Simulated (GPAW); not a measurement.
WC (Qusongite):

```
W C
1.0
     2.90650    0.00000    0.00000
    -1.45325    2.51710    0.00000
     0.00000    0.00000    2.83660
W C
1 1
Direct
  0.00000 0.00000 0.00000
  0.66667 0.33333 0.50000
```

| Property | Result |
| --- | --- |
| Program | GPAW 26.7.0 |
| Task | relaxation of cell and atoms |
| Functional | LDA |
| Potentials or basis | the program's PAW data sets (release 1.2.1) made for this functional |
| Cutoff | 800 eV |
| Basis | pw |
| k mesh | 10 × 10 × 9 |
| Occupations | fermi-dirac, width 0.05 eV |
| Spin | no spin polarisation |

At the start: pressure -11.6 GPa; volume 10.38 Å³/atom.

**Question.** How do energy, volume and symmetry change on relaxing?

**Answer.** Over 3 steps the energy falls by 10.4 meV/atom and the volume is 10.08 Å³/atom (-2.8 %); space group P-6m2 (No. 187, to 0.05 Å).

The path:
```
step  energy change (eV)  largest force (eV/Å)  pressure (GPa)  volume (Å³)
   1              0.0000                0.0000          -11.56        20.75
   2             -0.0171                0.0000           -5.20        20.42
   3             -0.0207                0.0000            0.15        20.16
```

Final structure:
```
CELL_PARAMETERS angstrom
2.88092 0.00000 0.00000
-1.44046 2.49495 0.00000
0.00000 0.00000 2.80540
ATOMIC_POSITIONS crystal
W 0.00000 0.00000 0.00000
C 0.66667 0.33333 0.50000
```

Caveat: the real-space grid changes only in steps as the cell moves.

The LDA cell relaxation behind this (2 atoms in its input) took 58 s of wall time on one thread of Arm Neoverse V1. The host was shared, so the time is rough.
